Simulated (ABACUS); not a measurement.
The system is NiO2.

```xyz
3
Lattice="2.7988 0.0000 0.0000 -1.3994 2.4238 0.0000 0.0000 0.0000 4.6183" Properties=species:S:1:pos:R:3 pbc="T T T"
Ni    0.0000    0.0000    2.3091
O     0.0000    1.6159    1.3576
O     1.3994    0.8079    3.2607
```

The cell comes from a database or a generator and needn't be the stable form of this composition.

Base run:

```yaml
Program: ABACUS 3.10.1
Functional: PBE
Potentials_or_basis: PseudoDojo NC SR 0.4.1 PBE standard
Cutoff: 1361 eV
Density_cutoff: 5442 eV
Basis: DZP LCAO (the cutoffs set its grid)
k_mesh: 11 × 11 × 6
Occupations: fermi-dirac, width 0.05 eV
Spin: collinear spin, ferromagnetic start
Starting_moments: "[1.0, 0.0, 0.0] μB"
```

Its results: band gap on the k mesh 0.85 eV, indirect (least direct gap 1.13 eV); pressure 4.8 GPa; net moment 0.00 μB per cell; largest force 0.177 eV/Å.

Question: The run is repeated on the same cell with these changes: basis from DZP LCAO (the cutoffs set its grid) to TZDP LCAO (the cutoffs set its grid); orbital files from Ni Ni_confined-atom_7au_3s2p2d1f.orb, O O_confined-atom_6au_2s2p1d.orb to Ni Ni_confined-atom_7au_4s3p3d1f.orb, O O_confined-atom_6au_3s3p2d1f.orb. What comes out?

Answer: Band gap on the k mesh 0.87 eV, indirect (least direct gap 1.14 eV); pressure 3.6 GPa; net moment 0.00 μB per cell; largest force 0.044 eV/Å.

Caveats: the atomic orbitals were generated for these runs and aren't a published set; an odd mesh through Γ misses points on the zone boundary, where band edges often lie; the basis of atomic orbitals isn't converged, which shifts pressures, moduli and gaps.

Run times: of two timed runs behind this (PBE single point; inputs of 3 atoms), the shorter needed 23 s of wall time and the longer 48 s, on 4 MPI ranks of Intel Xeon at 2.6 GHz (Ice Lake). Launch command: `OMP_NUM_THREADS=1 mpirun -np 4 abacus > log`. The hosts were shared with other jobs.
